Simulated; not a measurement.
# SiGe (P6_3mc): further runs, part 2 of 2

The steps go on from the part before.

## (3) Born charges and dielectric tensor, PBEsol

input.yaml

```yaml
crystal:
  lattice:
    - [3.9044512986, 0.0, 0.0]
    - [-1.9522256493, 3.3813540124, 0.0]
    - [0.0, 0.0, 6.450783]
  atoms:
    - { symbol: Ge, position: [0.3333333333, 0.6666666667, 0.000392] }
    - { symbol: Ge, position: [0.6666666667, 0.3333333333, 0.500392] }
    - { symbol: Si, position: [0.3333333333, 0.6666666667, 0.374607] }
    - { symbol: Si, position: [0.6666666667, 0.3333333333, 0.874607] }
hamiltonian:
  xc: pbesol
  pseudopotentials: { kind: paw }
kpoints:
  mp_grid: { grid: [8, 8, 4] }
scf:
  occupations: { method: fixed }
output:
  eigenvalues: true
dielectric:
  method: response
```

Potentials or basis: built-in PAW.

Run with:

```console
> dft run input.yaml --threads 2 --pin off --max-ram 5632MiB --backend cpu --events-out ev --progress --plain --runs-dir out
```

Log:

```text
Warning: RAYON_NUM_THREADS=2 ignored (pool sized by the plan → 2); use --threads N
Engine: dft, x86_64-unknown-linux-gnu
Pseudopotentials: kind: paw
Pseudopotential: Ge, paw, valence charge 14, recommended cutoff 420 eV (normal), Ge.paw
Pseudopotential: Si, paw, valence charge 4, recommended cutoff 420 eV (normal), Si.paw
Functional definition: PBEsol
  exchange = pbesol_x
  correlation = pbesol_c
Crystal: 4 atoms, lattice volume = 85.165 Å³
Basis set: ecut = 420 eV, 1689 PW (Γ), exchange–correlation on 54×54×96 points (8 copies of the dense FFT grid, shifted against one another)
Bands: 22, of which v1, the nominal top of the filled ones, is band 18 counted from 1 (17 counted from 0)
Symmetry: 12 space group operations
k-points: 78 of 256 (irreducible under 2 space group operations, time reversal used)
Non-local potential: Ge, projectors of the file, l = 0: 2, l = 1: 2, l = 2: 3, l = 3: 1
Non-local potential: Si, projectors of the file, l = 0: 2, l = 1: 2, l = 2: 2
PAW form: soft (Blöchl's): semilocal exchange-correlation on the pseudo side does not see the compensation charge
PAW frozen core: Ge, regenerated for the run's functional, and the local potential with it (the file was generated under x = pbe(κ = 0.804, μ = 0.2195149727645171), c = pbe(β = 0.06672455060314922))
PAW frozen core: Si, regenerated for the run's functional, and the local potential with it (the file was generated under x = pbe(κ = 0.804, μ = 0.2195149727645171), c = pbe(β = 0.06672455060314922))
PAW one-centre angular grid: Ge, 590 points (default); XC on 64 Gauss nodes
PAW one-centre angular grid: Si, 110 points (default); XC on 64 Gauss nodes
Initial density: superposition of atomic densities (neutral atoms: chi_scale 0, normalization atom), corrected by the library's trained network
Initial wavefunctions: pseudopotential atomic-orbital guess
Functional: x = pbesol(κ = 0.804, μ = 0.12345679012345678), c = pbesol(β = 0.046)
SCF iter   1: F=—  HF=-9749.864294 eV  |F-HF|=—  |Δ(HF+E_count)|=         —  Δρ=2.61e-3  dr2=6.93e-3  ethr=1.77e-3  ⟨swp⟩=4.1  Hψ=7026  notcnv=0  defer=148
preconditioner: auto → Resta (q_TF=auto, 2.364 Å⁻¹)  ε∞=5.0  [insulator: Δε(μ)=0.338 eV  Ē_g=8.038 eV  n_scr=22 (ndim 8)  ℏωp=16.1 eV  f_vac=0.012  ε∞_Penn≈5.0]
SCF iter   2: F=—  HF=-9749.861553 eV  |F-HF|=—  |Δ(HF+E_count)|=   2.74e-3  Δρ=1.59e-3  dr2=2.56e-3  ethr=1.92e-5  ⟨swp⟩=2.2  Hψ=2601  notcnv=0  defer=156
SCF iter   3: F=—  HF=-9749.861197 eV  |F-HF|=—  |Δ(HF+E_count)|=   3.56e-4  Δρ=6.28e-4  dr2=1.42e-4  ethr=7.10e-6  ⟨swp⟩=2.0  Hψ=3276  notcnv=0  defer=156
SCF iter   4: F=—  HF=-9749.861033 eV  |F-HF|=—  |Δ(HF+E_count)|=   1.64e-4  Δρ=1.90e-4  dr2=3.31e-5  ethr=3.95e-7  ⟨swp⟩=2.0  Hψ=2699  notcnv=0  defer=148
[... 22 lines left out ...]
SCF converged after 9 iterations
Free energy (F): -9749.861044 eV
Harris-Foulkes:  -9749.861044 eV  (|F-HF|=7.28e-11)
Internal energy: -9749.861044 eV  (E = F + TS)
E sigma→0 (E₀):  -9749.861044 eV
Fermi energy:    7.608996 eV
--- Per-component energies (eV) ---
  E_band       = -306.508707
  E_kinetic    = 303.623357
  E_local      = -5305.816026  (includes V_loc(G=0)·N_el)
  E_nonlocal   = 893.268905
  E_hartree    = 2329.653069
  E_xc         = -259.285388
  E_vxc        = -223.166856  (∫ρ·V_xc dr)
  E_paw        = -4957.135959  (= ΣΔE_a)
  E_vpaw       = -633.724384  (= ΣTr[D̂ρ^β])
  E_aug_tail   = 0.000651  (compensation charges beyond the density's cutoff)
  E_ewald      = -2756.068646
  E_core_change = 1.898994  (= ΣΔE_core)
  E_smearing   = -0.000000  (= −TS)
  E_closure    = -0.000000  (closes the sum)
  Σ components = -9749.861044   (vs F -9749.861044, Δ=0.00e0)
--- Band table (eV; the first three rows and the last of 78) ---
  k-point 0: bands = ["-16.9554", "-16.9554", "-16.9517", "-16.9517", "-16.9489", "-16.9489", "-16.9266", "-16.9266", "-16.9228", "-16.9228", "-5.0410", "-2.8898", "0.1264", "6.0314", "6.0314", "7.3006", "7.6090", "7.6090", "8.0054", "9.0597", "9.6427", "9.6427"]
  k-point 1: bands = ["-16.9554", "-16.9554", "-16.9514", "-16.9514", "-16.9494", "-16.9494", "-16.9260", "-16.9260", "-16.9233", "-16.9233", "-4.8464", "-3.4498", "1.0734", "5.4028", "6.1930", "6.1930", "7.2541", "7.2541", "8.2099", "9.6362", "9.9845", "9.9845"]
  k-point 2: bands = ["-16.9554", "-16.9554", "-16.9504", "-16.9504", "-16.9504", "-16.9504", "-16.9246", "-16.9246", "-16.9246", "-16.9246", "-4.2811", "-4.2811", "3.0426", "3.0426", "6.6455", "6.6455", "6.6455", "6.6455", "8.8017", "8.8017", "10.6854", "10.6854"]
  k-point 77: bands = ["-16.9556", "-16.9556", "-16.9474", "-16.9474", "-16.9453", "-16.9453", "-16.9256", "-16.9256", "-16.9227", "-16.9227", "-2.4262", "-2.4262", "0.4831", "0.4831", "3.6525", "3.6525", "5.2360", "5.2360", "9.2207", "9.2207", "11.6993", "11.6993"]
--- Dielectric response (ions clamped): 3 representative field directions + reference, inside a basis on a mesh of 1568 k-points (Σ response iterations 15) ---
  ε∞ (high-frequency dielectric tensor):
       14.160356     0.000000     0.000000
       -0.000000    14.160356    -0.000000
        0.000000     0.000000    15.360769
  Born effective charges Z* (e; rows j = field, columns β = displacement):
    site 0:
        -0.13982    0.00000    0.00000
        -0.00000   -0.13982    0.00000
        -0.00000    0.00000   -0.15724
    site 1:
        -0.13982    0.00000    0.00000
         0.00000   -0.13982    0.00000
        -0.00000   -0.00000   -0.15724
    site 2:
         0.13982    0.00000   -0.00000
        -0.00000    0.13982   -0.00000
        -0.00000   -0.00000    0.15724
    site 3:
         0.13982   -0.00000    0.00000
         0.00000    0.13982    0.00000
         0.00000    0.00000    0.15724
  Z* charge neutrality: 6.887e-3 e pre-enforcement
  solved inside a basis spanned on kpoints, on 14×14×8 k-points, its susceptibility summed on 18×18×10: ε∞ is read to err by 6.6e-2, Z* by 1.7e-2 e (field_mesh: kpoints solves on kpoints); Z* is corrected for what the basis lacks
```

Run time: 2.5 min. Hardware: 2 threads of AMD EPYC 7R43 (Zen 3), shared host; peak memory 1.6 GiB.

What came out:

```
Free energy                             : -9749.8610 eV
Band gap on the k mesh                  : 0.35 eV, indirect (least direct gap 0.40 eV)
Electronic dielectric tensor (diagonal) : 14.16, 14.16, 15.36
Born charges (mean of the diagonal)     : Ge -0.15; Si +0.15 e
```

Electronic dielectric tensor:
```
14.16  0.00  0.00
 0.00 14.16  0.00
 0.00  0.00 15.36
```

Born effective charge tensors (e):
atom 1, Ge
```
-0.14  0.00  0.00
 0.00 -0.14  0.00
 0.00  0.00 -0.16
```
atom 2, Ge
```
-0.14  0.00  0.00
 0.00 -0.14  0.00
 0.00  0.00 -0.16
```
atom 3, Si
```
0.14 0.00 0.00
0.00 0.14 0.00
0.00 0.00 0.16
```
atom 4, Si
```
0.14 0.00 0.00
0.00 0.14 0.00
0.00 0.00 0.16
```

Caveat: the gap is small at this level, which inflates the dielectric constant.
